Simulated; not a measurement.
# Calculated 119Sn Mössbauer parameters for SnH8N2Cl6

Cell: a computed structure from the Materials Project (it need not be an observed phase).

```cif
data_SnH8N2Cl6
_symmetry_space_group_name_H-M 'Fm-3m'
_symmetry_Int_Tables_number 225
_cell_length_a 10.1368
_cell_length_b 10.1368
_cell_length_c 10.1368
_cell_angle_alpha 90.000
_cell_angle_beta 90.000
_cell_angle_gamma 90.000
loop_
_atom_site_label
_atom_site_type_symbol
_atom_site_symmetry_multiplicity
_atom_site_Wyckoff_symbol
_atom_site_fract_x
_atom_site_fract_y
_atom_site_fract_z
Sn Sn 4 a 0.0000 0.0000 0.0000
H H 32 f 0.6917 0.6917 0.8083
N N 8 c 0.7500 0.7500 0.7500
Cl Cl 24 e 0.5000 0.5000 0.7593
```

One atom of each set is listed; the run and its k-mesh use a cell of 17 atoms with edges of 7.17, 7.17, 7.17 Å.

The numbers come from a DFT calculation (r2SCAN, plane waves and PAW, scalar-relativistic, 500 eV cutoff, Γ-centred 5×5×5 k-points, Fermi–Dirac smearing 0.02 eV).

Isomer shifts (against SnO₂) follow from the electron density at the nucleus, δ = α(ρ − ρ₀), with α = 0.093 mm s⁻¹ a₀³ and ρ₀ = 183072.84 a₀⁻³ from a line fitted to 8 measured compounds at this level of theory (rms miss 0.14 mm/s). ΔE_Q = ½eQV_zz(1 + η²/3)^½ with Q = -0.132 b for the 23.9 keV state.

Task: Where do the absorption lines lie?

Result: Sn (1 atom a cell): δ = 0.62, |ΔE_Q| = 0.00 mm/s, a single line at 0.62 mm/s.

The run took 36 s of wall time (37 s of CPU time) and 1.2 GiB at its peak, on 1 thread of Arm Neoverse V1 (aarch64; 8 cores open to the job, memory cap 2.5 GiB, no GPU), a shared host with a load of 0.8 a core.
